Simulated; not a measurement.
TiGa: enthalpy against pressure

TiGa, P4/mmm, a = 2.817 Å, c = 3.969 Å. The structure is a Materials Project entry; whether it is the stable form wasn't checked. The program: PBE, PAW, 420 eV, Γ-centred 16×16×10 mesh on 2 atoms, Gaussian smearing 0.10 eV; no spin polarisation. Cell and atoms are relaxed at each pressure, and no other structure is tried, so the rows at high pressure may lie past a change of phase. y is the enthalpy over the state at zero pressure; there V0 = 15.750 Å³/atom. The pressures are the targets, met within 0.07 GPa.

| P (GPa) | y (eV/atom) |
| --- | --- |
| -1.0 | -0.0987 |
| 0.0 | 0.0000 |
| 1.0 | 0.0979 |
| 4.0 | 0.3868 |
| 12.0 | 1.1275 |
| 25.0 | ? |
| 50.0 | 4.2625 |
| 90.0 | 7.1516 |

Problem. Fit y = c1 P + c2 P² + c3 P³ to the other rows, say what c1 and c2 mean, and predict the missing value.

Solution. Least squares on the rows shown. y = 0.097477 P − 0.00030009 P² + 1.1103×10⁻⁶ P³. Since dH/dP = V, c1 is V0: 0.097477 eV/GPa × 160.2 = 15.616 Å³ against 15.750; c2 = −V0/(2B0) gives B0 = 162 GPa, where a Birch–Murnaghan fit to the volumes of the same runs (not shown) gives 117 GPa: a cubic over this range folds the higher terms into c2. At P = 25.0 the fit asked for gives 2.2667 eV/atom. The run gave 2.2599 eV/atom, so the fit is 0.0068 eV/atom too high, 0.094 % of the span of the series, against an rms of 0.0009 eV/atom on the fitted rows. With a term in P⁴ added, a fit to the same known rows predicts 2.2570 eV/atom, a smaller miss on the other side. Also, this row ran on the mesh 16×16×12, its neighbour on 16×16×10, which can shift it a little.

The mesh isn't the same in all rows (16×16×10, 16×16×12).

Cost: 8 of the runs behind this (inputs of 2 atoms) needed 14 to 44 s of wall time each (median 17 s), on one thread (processor not recorded). Of these: PBE cell relaxation, 44 s. The program was a development build.
